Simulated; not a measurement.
The system is TePd.

```
Te Pd
1.0
     4.15210    0.00000    0.00000
    -2.07605    3.59582    0.00000
     0.00000    0.00000    5.67190
Te Pd
2 2
Direct
  0.66667 0.33333 0.75000
  0.33333 0.66667 0.25000
  0.00000 0.00000 0.50000
  0.00000 0.00000 0.00000
```

```yaml
Program: an electronic-structure code
Task: relaxation of cell and atoms
Functional: revPBE
Dispersion: D3(BJ)
Potentials_or_basis: built-in PAW
Cutoff: "420 eV (not typed: the program's choice for these potentials)"
k_mesh: 7 × 7 × 5
Occupations: fermi-dirac, width 0.05 eV
Spin: no spin polarisation
```

At the start: volume 21.17 Å³/atom.

Problem. Where does the relaxation end?

Solution. It ends after 4 steps and the volume is 20.77 Å³/atom (-1.9 %); space group P6_3/mmc (No. 194, to 0.05 Å).

The path:
| step | energy change (eV) | largest force (eV/Å) | volume (Å³) |
| --- | --- | --- | --- |
| 1 | 0.0000 | 0.0000 | 84.68 |
| 2 | -0.0114 | 0.0000 | 83.18 |
| 3 | -0.0115 | 0.0000 | 83.08 |
| 4 | -0.0109 | 0.0000 | 83.08 |

Final structure:
```
Te Pd
1.0
     4.12936    0.00000    0.00000
    -2.06468    3.57613    0.00000
     0.00000    0.00000    5.62589
Te Pd
2 2
Cartesian
  2.0647 1.1920 4.2194
  0.0000 2.3841 1.4065
  0.0000 0.0000 2.8129
  0.0000 0.0000 0.0000
```

Caveat: the plane-wave basis is chosen anew once the cell has moved, so the energies of steps on either side of that aren't comparable; pairwise dispersion overbinds metals, which lowers pressure and volume; the PAW data sets come from PBE, with cores solved anew for the run's functional, which leaves a small shift of forces and pressure.

Cost: the revPBE+D3(BJ) cell relaxation behind this (4 atoms in its input) took 6.3 s (wall time) on 2 threads of Intel Xeon 6975P-C (Granite Rapids), with a peak memory of 0.45 GiB. Launch command: `dft run input.yaml --threads 2 --pin off --max-ram 5632MiB --backend cpu --events-out ev --progress --plain --runs-dir out`. The host was shared, and the program was a development build.
